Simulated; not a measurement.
LaSi: H interstitial

All numbers are calculated (PBE, no spin polarisation, no spin-orbit coupling; PAW set soft_2, 420 eV, k-mesh 3×2×2 shifted by half a step), not measured.

The relaxed host crystal (no gap at this level of theory):

```
La Si
1.0
     2.29628   -6.70558    0.00000
     2.29628    6.70558    0.00000
     0.00000    0.00000    6.65096
La Si
4 4
Direct
  0.27544 0.72456 0.25000
  0.72456 0.27544 0.75000
  0.55161 0.44839 0.25000
  0.44839 0.55161 0.75000
  0.09129 0.90871 0.93739
  0.90871 0.09129 0.06261
  0.90871 0.09129 0.43739
  0.09129 0.90871 0.56261
```

Supercell of 32 atoms, rows of the matrix [[-1,-2,0],[1,0,-1],[1,0,1]] times the cell vectors; H interstitial at (0.250, 0.719, 0.643) in fractions of the cell above. Atoms are relaxed at the host's cell, from a start shaken by 0.05 Å near the defect.

Distances from the added H (Å), by shell of the perfect crystal:

| shell | perfect crystal | relaxed, charge 0 |
| --- | --- | --- |
| 1 Si | 2.40 | 2.73 |
| 1 La | 2.40 | 2.46 |
| 2 La | 2.54 (2.53 to 2.55) | 2.42 (2.38 to 2.46) |
| 1 La | 2.62 | 2.45 |

| charge | gap of the cell on the mesh (eV) |
| --- | --- |
| 0 | 0.00 |

Formation energy of the neutral defect: -0.64 eV, taking atoms from and to the elements' standard states (no corrections for gases), so it belongs to those chemical potentials alone.

A negative value doesn't mean that the atoms enter by themselves: with the elements as reservoirs, compounds of them would form first.

Relaxed cell at charge 0:

```
LaSi H_i charge 0
1.0
    -6.8889   -6.7056    0.0000
     2.2963   -6.7056   -6.6510
     2.2963   -6.7056    6.6510
La Si H
16 16 1
Direct
  0.1386 0.0818 0.3320
  0.6383 0.8217 0.0913
  0.1389 0.5822 0.8304
  0.6383 0.3312 0.5817
  0.3610 0.1683 0.9188
  0.8650 0.9183 0.6685
  0.3706 0.6655 0.4118
  0.8551 0.4230 0.1696
  0.2752 0.2910 0.5402
  0.7784 0.0405 0.2885
  0.2773 0.7890 0.0389
  0.7776 0.5384 0.7891
  0.2245 0.9613 0.7102
  0.7270 0.7143 0.4604
  0.2222 0.4591 0.2086
  0.7255 0.2073 0.9585
  0.0475 0.5998 0.5353
  0.5434 0.3457 0.2843
  0.0461 0.1003 0.0362
  0.5467 0.8505 0.7872
  0.4561 0.6503 0.7114
  0.9541 0.4008 0.4634
  0.4552 0.1488 0.2119
  0.9548 0.8997 0.9629
  0.4545 0.4608 0.8968
  0.9541 0.2129 0.6491
  0.4543 0.9670 0.4022
  0.9583 0.7146 0.1490
  0.0495 0.7867 0.3498
  0.5421 0.5296 0.0916
  0.0453 0.2873 0.8508
  0.5474 0.0378 0.6013
  0.6418 0.6414 0.2799
```

Caveats: small supercell, so energies and levels can be off by tenths of an eV; one random start near the defect, so other minima are possible.

Relaxation turns a site with silicon and lanthanum equally close into one dominated by lanthanum. The Si neighbour retreats from 2.40 to 2.73 Å, far beyond a covalent Si–H bond, while the four listed La atoms end up at 2.38 to 2.46 Å, much as in lanthanum hydrides. The La atom that starts closest moves slightly outward and the others move inward, so the metal surroundings even out rather than simply contract.

This pattern suggests hydridic hydrogen. Its 1s-derived state probably lies well below the Fermi level and is filled by electrons from the metal's conduction states. Counting La as trivalent and the two-bonded chain silicon as doubly negative leaves one electron per formula unit, which hydrogen can take up without breaking Si–Si bonds. Attraction to La cations and repulsion from anionic Si would then account for both the displacements and the exothermic uptake from hydrogen gas. The neutral label describes the whole cell, not the hydrogen atom, whose actual charge would have to come from an analysis of the density or the projected states.

Wall time of the runs, where recorded: PBE single point (32 atoms), 9.3 s; PBE cell relaxation (8 atoms), 47 s; PBE relaxation (33 atoms), 2.3 min. They ran on 8 threads of Arm Neoverse V1. Launch command: `dft run input.yaml --threads 8 --pin off --max-ram 14336MiB --backend cpu --events-out ev --progress --plain --runs-dir out`. Each time covers all that its run computed. The machines were shared with other jobs. The program was a development build.
